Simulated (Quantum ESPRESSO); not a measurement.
# CuO (Tenorite) under changes of volume

One of the cells (10.135 Å³/atom); the others are scaled copies at fixed shape and fractional positions:

```xyz
4
Lattice="2.3418 -1.7113 0.0000 2.3418 1.7113 0.0000 -0.8500 0.0000 5.0579" Properties=species:S:1:pos:R:3 pbc="T T T"
Cu    0.7459   -0.8557    2.5289
Cu    1.1709    0.8557    0.0000
O     1.7043    0.2793    3.7934
O     2.1293   -0.2793    1.2645
```

* Program: Quantum ESPRESSO 7.5
* Functional: PBEsol
* Potentials or basis: GBRV 1.5 PBEsol
* Cutoff: 762 eV
* Density cutoff: 6095 eV
* k mesh: 10 × 10 × 5
* Occupations: fermi-dirac, width 0.05 eV
* Spin: no spin polarisation

```csv
volume (Å³/atom),energy over the lowest point (meV/atom),pressure (GPa),largest force (eV/Å)
9.527,16.27,10.6,0.125
9.730,?,?,?
9.932,0.16,1.6,0.273
10.135,0.00,-2.2,0.338
10.338,4.35,-5.5,0.397
10.540,12.72,-8.6,0.452
10.743,24.66,-11.2,0.502
```

Q: What does the run at 9.730 Å³/atom give?

A: Energy over the lowest point 5.39 meV/atom; pressure 5.8 GPa; largest force 0.202 eV/Å.

Worked out: A Birch-Murnaghan fit of order 3 (a polynomial in V^(-2/3)) to the other rows has its minimum at 10.04 Å³/atom with B0 = V·E''(V) = 186 GPa and B' = 4.7 at fixed shape and positions, which overstates the stiffness. It gives 5.35 meV/atom at 9.730 Å³/atom, against the run's 5.39, and -dE/dV = 6.3 GPa, against 5.8.

Energies are extrapolated to zero smearing.

Caveats: the run has no spin polarisation.

Time and hardware: 7 timed runs behind this (PBEsol single point; inputs of 4 atoms) needed 66 to 92 s of wall time each (median 84 s), on 2 MPI ranks of Arm Neoverse V2. Launch command: `OMP_NUM_THREADS=1 mpirun -n 2 pw.x -nk 2 -in pw.in > pw.out`. The hosts were shared with other jobs, which can slow a run.
